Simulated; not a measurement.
# Ta2O5 (P2/m): notebook, part 2 of 2

The steps go on from the part before.

### Step 3. Density of states, PBE+U

input.yaml

```yaml
crystal:
  lattice:
    - [3.8414080139, 0.0, 0.0]
    - [0.0, 3.86271575, 0.0]
    - [-1.8189421445, 0.0, 6.5289594201]
  atoms:
    - { symbol: Ta, position: [0.35046927, 0.0, 0.20868547] }
    - { symbol: Ta, position: [0.64953073, 0.0, 0.79131453] }
    - { symbol: O, position: [0.5, 0.0, 0.5] }
    - { symbol: O, position: [0.81023943, 0.0, 0.12937875] }
    - { symbol: O, position: [0.18976057, 0.0, 0.87062125] }
    - { symbol: O, position: [0.3378757, 0.5, 0.20167071] }
    - { symbol: O, position: [0.6621243, 0.5, 0.79832929] }
hamiltonian:
  xc: pbe
  pseudopotentials: { kind: paw }
  hubbard: { sites: [{ species: Ta, l: d, u_eff: 4.0 }] }
kpoints:
  mp_grid: { grid: [5, 5, 3] }
scf:
  occupations: { method: fermi_dirac, width: 0.05 }
  n_extra_bands: 17
output:
  forces: true
  stress: true
  eigenvalues: true
  dos: { projected: false, de: 0.05, nscf_kmesh: { grid: [8, 8, 5] } }
  write_density: true
  write_potential: true
  elf: true
  volumetric_format: npy
```

Potentials or basis: built-in PAW.

Command:

```
> dft run input.yaml --threads 4 --pin off --max-ram 11264MiB --backend cpu --events-out ev --progress --plain --runs-dir out
```

The program printed:

```text
Warning: RAYON_NUM_THREADS=4 ignored (pool sized by the plan → 4); use --threads N
Ta: projections on atomic orbitals take those of the free atom [Kr 4d10 4f14] 5s2 5p6 5d3 6s2, of charge +0.00 (hamiltonian.pseudopotentials.projection_atoms); the dataset's partial waves leave at most 6.0e-5 of an orbital's norm unspanned inside its sphere
O: projections on atomic orbitals take those of the free atom [He] 2s2 2p4, of charge +0.00 (hamiltonian.pseudopotentials.projection_atoms); the dataset's partial waves leave at most 1.9e-8 of an orbital's norm unspanned inside its sphere
scf.n_extra_bands = 17 over 28 filled bands (N_el = 56.0): the run solves 45 bands
Engine: dft, aarch64-unknown-linux-gnu
Pseudopotentials: kind: paw
Pseudopotential: Ta, paw, valence charge 13, recommended cutoff 420 eV (normal), Ta.paw
Pseudopotential: O, paw, valence charge 6, recommended cutoff 420 eV (normal), O.paw
Functional definition: PBE
  parameter kappa = 0.804
  parameter beta = 0.06672455060314922
  exchange = pbe_x(kappa = kappa, mu = beta*pi^2/3)
  correlation = pbe_c(beta = beta)
[... 58 lines left out ...]
  atom   7  O     -0.00732387    -0.00000000    -0.01600186
  max |Σ_I F_I| component: 3.47e-18 eV/Å
--- Stress (GPa, compression-positive) ---
        6.713309       0.000000      -0.030503
        0.000000       5.872549       0.000000
       -0.030503       0.000000       5.583475
  P = ⅓ Tr σ = 6.0564 GPa (60.564 kbar)
--- Band table (eV; the first three rows and the last of 24) ---
  k-point 0: bands = ["-61.1644", "-61.1532", "-27.8893", "-27.7218", "-27.6667", "-27.6571", "-27.5233", "-27.5037", "-11.1986", "-10.2853", "-9.6392", "-9.5401", "-9.5315", "2.2230", "2.2803", "2.4868", "4.1664", "4.3222", "4.7927", "4.8496", "5.1683", "5.5144", "5.8520", "6.2998", "6.3545", "6.5380", "6.6704", "6.7448", "10.1589", "10.5360", "10.6695", "12.0795", "12.1168", "12.5476", "13.6730", "14.6929", "14.7581", "15.4753", "15.7040", "17.7110", "18.2813", "20.2337", "21.7535", "21.9493", "22.4332"]
  k-point 1: bands = ["-61.1639", "-61.1553", "-27.8435", "-27.7243", "-27.7060", "-27.6628", "-27.5209", "-27.5060", "-11.0725", "-10.2933", "-9.8534", "-9.5738", "-9.4256", "1.5027", "2.3820", "3.3825", "4.2101", "4.5274", "4.6046", "4.7516", "5.0141", "5.5915", "6.0286", "6.3579", "6.3611", "6.4121", "6.5538", "6.6519", "10.1308", "10.5653", "10.5879", "12.0942", "12.2512", "13.1748", "13.5489", "13.8652", "14.9345", "15.0633", "15.8076", "17.2079", "19.4981", "20.5615", "21.2749", "21.5549", "22.1553"]
  k-point 2: bands = ["-61.1634", "-61.1540", "-27.8873", "-27.7201", "-27.6651", "-27.6555", "-27.5618", "-27.5414", "-11.1274", "-10.2580", "-9.5994", "-9.2009", "-9.1213", "2.2396", "2.3165", "2.5201", "3.4200", "4.0194", "4.2872", "4.3334", "4.8619", "5.1733", "5.4569", "5.6390", "5.6978", "6.1108", "6.1805", "6.5328", "11.1895", "11.5587", "11.6328", "12.1697", "12.5110", "12.9833", "13.6856", "14.8803", "15.4867", "16.0703", "17.1848", "18.0612", "18.4272", "19.4118", "21.8512", "22.2135", "22.8941"]
  k-point 23: bands = ["-61.1584", "-61.1569", "-27.8765", "-27.8348", "-27.7218", "-27.6672", "-27.6132", "-27.6053", "-10.1791", "-9.6946", "-9.4570", "-8.3866", "-8.3377", "1.1569", "2.0038", "2.0618", "2.1953", "2.3798", "2.6802", "2.9594", "3.2440", "3.8186", "4.5091", "5.1439", "5.3343", "6.5872", "7.1185", "7.2471", "11.0409", "12.6408", "12.9813", "13.3650", "13.6831", "13.9517", "14.7088", "15.4782", "16.3370", "17.4570", "18.9357", "19.0564", "19.3456", "19.4039", "20.3120", "21.0420", "21.8945"]
Occupation matrices written to <dir>
```

dos.tsv:

```text
# E-E_F[eV]	g_bin_mean(E)[states/eV]	N(E)
# format = dft-dos/2
# fermi_ev = 8.747863
# fermi_mp_grid = 8 8 5
# fermi_mp_shift = 0 0 0
# nscf_kmesh_grid = 8 8 5
# nscf_kmesh_shift = 0 0 0
# g_bin_mean(E): the states in a bin one row spacing wide, centred on E, divided by that spacing. States that the method places at a single energy (under output.dos.method: tetrahedron, those of a tetrahedron whose four corners have one energy) are counted whole in the row whose bin holds that energy (on the edge of two bins, in the lower row). The sum of g_bin_mean over a run of rows, times the row spacing, is the number of states from half a spacing under the first of them to half a spacing over the last (a plain sum, not the trapezoid rule).
-70.412245	0.000000e0	0.000000e0
-70.362245	0.000000e0	0.000000e0
-70.312245	0.000000e0	0.000000e0
-70.262245	0.000000e0	0.000000e0
-70.212245	0.000000e0	0.000000e0
-70.162245	0.000000e0	0.000000e0
[... 1697 lines left out ...]
14.737755	0.000000e0	9.000000e1
14.787755	0.000000e0	9.000000e1
```

rho_z.tsv:

```text
# z_ang	rho[e/angstrom^3]
# format = dft-planar-average/11
# lattice	3.841408014	0.000000000	0.000000000
# lattice	0.000000000	3.862715750	0.000000000
# lattice	-1.818942145	0.000000000	6.528959420
# sites	7
# site	73	0.966708666	0.000000000	1.362498965
# site	73	1.055757203	0.000000000	5.166460455
# site	8	1.011232935	0.000000000	3.264479710
# site	8	2.877127779	0.000000000	0.844708609
# site	8	-0.854661909	0.000000000	5.684250812
# site	8	0.931091068	1.931357875	1.316699882
# site	8	1.091374801	1.931357875	5.212259538
0.000000	1.746763e-1
0.141200	1.926924e-1
0.282400	2.513771e-1
0.423600	3.629948e-1
0.564800	5.337950e-1
0.706000	7.492900e-1
0.847200	9.796671e-1
0.988400	1.180593e0
1.129600	1.299835e0
1.270800	1.314943e0
1.412000	1.245264e0
1.553200	1.113500e0
1.694400	9.250029e-1
1.835600	6.983957e-1
1.976800	4.782734e-1
2.118000	3.044804e-1
2.259200	1.933420e-1
2.400400	1.413305e-1
2.541600	1.328711e-1
2.682800	1.537042e-1
2.824000	2.027196e-1
2.965200	2.808089e-1
3.106400	3.715012e-1
3.247600	4.437944e-1
3.388800	4.710836e-1
3.530000	4.437944e-1
3.671200	3.715012e-1
3.812400	2.808089e-1
3.953600	2.027196e-1
4.094800	1.537042e-1
4.236000	1.328711e-1
4.377200	1.413305e-1
4.518400	1.933420e-1
4.659600	3.044804e-1
4.800800	4.782734e-1
4.942000	6.983957e-1
5.083200	9.250029e-1
5.224400	1.113500e0
5.365600	1.245264e0
5.506800	1.314943e0
5.648000	1.299835e0
5.789200	1.180593e0
5.930400	9.796671e-1
6.071600	7.492900e-1
6.212800	5.337950e-1
6.354000	3.629948e-1
6.495200	2.513771e-1
6.636400	1.926924e-1
```

Wall time 5.9 s (4 threads of Arm Neoverse V1, shared host); peak memory 0.67 GiB.

Results:

- Free energy: -22701.2075 eV
- Pressure: 6.1 GPa
- Largest force: 0.067 eV/Å
- Band gap on the k mesh: 2.88 eV, indirect (least direct gap 3.41 eV)

Forces in eV/Å, atoms in the order of the input:
```
Ta  -0.010  0.000 -0.010
Ta   0.010  0.000  0.010
O    0.000  0.000  0.000
O    0.024  0.000 -0.062
O   -0.024  0.000  0.062
O    0.007  0.000  0.016
O   -0.007  0.000 -0.016
```

States per cell in windows of 1 eV (zero at the valence-band top; states under -8 eV left out):
| from (eV) | total |
| --- | --- |
| -8.0 | 0.00 |
| -7.0 | 0.28 |
| -6.0 | 4.00 |
| -5.0 | 4.18 |
| -4.0 | 5.36 |
| -3.0 | 6.18 |
| -2.0 | 4.63 |
| -1.0 | 5.25 |
| 0.0 | 0.12 |
| 1.0 | 0.00 |
| 2.0 | 0.00 |
| 3.0 | 2.24 |
| 4.0 | 2.76 |
| 5.0 | 5.13 |
| 6.0 | 3.02 |
| 7.0 | 2.07 |

Eigenvalues of the final occupation matrices:
```
  site  spin  trace               eigenvalues
site 1     1   1.35  0.21 0.25 0.25 0.31 0.34
site 2     1   1.35  0.21 0.25 0.25 0.31 0.34
```

Caveat: odd divisions of the mesh miss points on the zone boundary, where band edges often lie, so the gap on the mesh can be too wide; the pressure holds a Pulay correction of +0.6 GPa for the finite cutoff; spin-orbit coupling is left out, which moves the levels of the heavy elements; the density of states is complete only up to the lowest level of the last band computed. A k mesh can miss the band edges.

### Step 4. Density of states, PBE+U

Changes to input.yaml since step 3:

```diff
@@ -16,3 +16,3 @@
   pseudopotentials: { kind: paw }
-  hubbard: { sites: [{ species: Ta, l: d, u_eff: 4.0 }] }
+  hubbard: { sites: [{ species: Ta, l: d, u_eff: 5.0 }] }
 kpoints:
```

Command:

```
> dft run input.yaml --threads 4 --pin off --max-ram 11264MiB --backend cpu --events-out ev --progress --plain --runs-dir out
```

Run time: 6 s. Hardware: 4 threads of Arm Neoverse V1, shared host; peak memory 0.67 GiB.

The run converged. Its results:

| Quantity | Value |
| --- | --- |
| Free energy | -22699.2695 eV |
| Pressure | 6.6 GPa |
| Largest force | 0.099 eV/Å |
| Band gap on the k mesh | 3.03 eV, indirect (least direct gap 3.56 eV) |

Forces in eV/Å, atoms in the order of the input:
```
Ta  -0.021  0.000 -0.011
Ta   0.021  0.000  0.011
O    0.000  0.000  0.000
O    0.030  0.000 -0.094
O   -0.030  0.000  0.094
O    0.010  0.000  0.014
O   -0.010  0.000 -0.014
```

Stress tensor (GPa, compression positive):
```
 7.53  0.00 -0.04
 0.00  6.26  0.00
-0.04  0.00  6.04
```

Levels at points of the mesh, in eV from the valence-band top:
| k point | band 25 | band 26 | band 27 | band 28 | band 29 | band 30 | band 31 | band 32 |
| --- | --- | --- | --- | --- | --- | --- | --- | --- |
| (0.00, 0.00, 0.00) | -0.91 | -0.71 | -0.59 | -0.50 | 3.06 | 3.43 | 3.56 | 4.93 |

States per cell in windows of 0.5 eV (zero at the valence-band top; states under -8 eV left out):
```csv
from (eV),total
-8.0,0.00
-7.5,0.00
-7.0,0.00
-6.5,0.56
-6.0,1.75
-5.5,2.26
-5.0,2.04
-4.5,2.00
-4.0,2.39
-3.5,3.04
-3.0,3.09
-2.5,3.22
-2.0,2.29
-1.5,2.30
-1.0,3.43
-0.5,1.58
0.0,0.05
0.5,0.00
1.0,0.00
1.5,0.00
2.0,0.00
2.5,0.00
3.0,0.34
3.5,1.56
4.0,1.37
4.5,1.58
5.0,2.75
5.5,2.47
6.0,1.71
6.5,1.46
7.0,1.20
7.5,0.87
```

Eigenvalues of the final occupation matrices:
| site | spin | trace | eigenvalues |
| --- | --- | --- | --- |
| site 1 | 1 | 1.33 | 0.20 0.24 0.25 0.31 0.34 |
| site 2 | 1 | 1.33 | 0.20 0.24 0.25 0.31 0.34 |

Caveat: odd divisions of the mesh miss points on the zone boundary, where band edges often lie, so the gap on the mesh can be too wide; the pressure holds a Pulay correction of +0.6 GPa for the finite cutoff; spin-orbit coupling is left out, which moves the levels of the heavy elements; the density of states is complete only up to the lowest level of the last band computed.

### Step 5. Overview

```tsv
U	gap on the mesh (eV)	pressure (GPa)	largest force (eV/Å)
Ta d U = 3 eV	2.75	5.5	0.04
Ta d U = 4 eV	2.88	6.1	0.07
Ta d U = 5 eV	3.03	6.6	0.10
```

Alike in all rows: task density of states; level PBE+U; potentials or basis built-in PAW; no spin polarisation; cell as given; k mesh 5 × 5 × 3; cutoff (eV) 420; smearing fermi-dirac 0.05 eV.

On the cell as given the gap runs from 2.75 eV (PBE+U) to 3.03 eV (PBE+U).

Caveats: odd divisions of the mesh miss points on the zone boundary, where band edges often lie, so the gap on the mesh can be too wide; spin-orbit coupling is left out, which moves the levels of the heavy elements; the density of states is complete only up to the lowest level of the last band computed.

Total energies depend on the potentials used, so only differences within one code and one set of settings carry meaning.
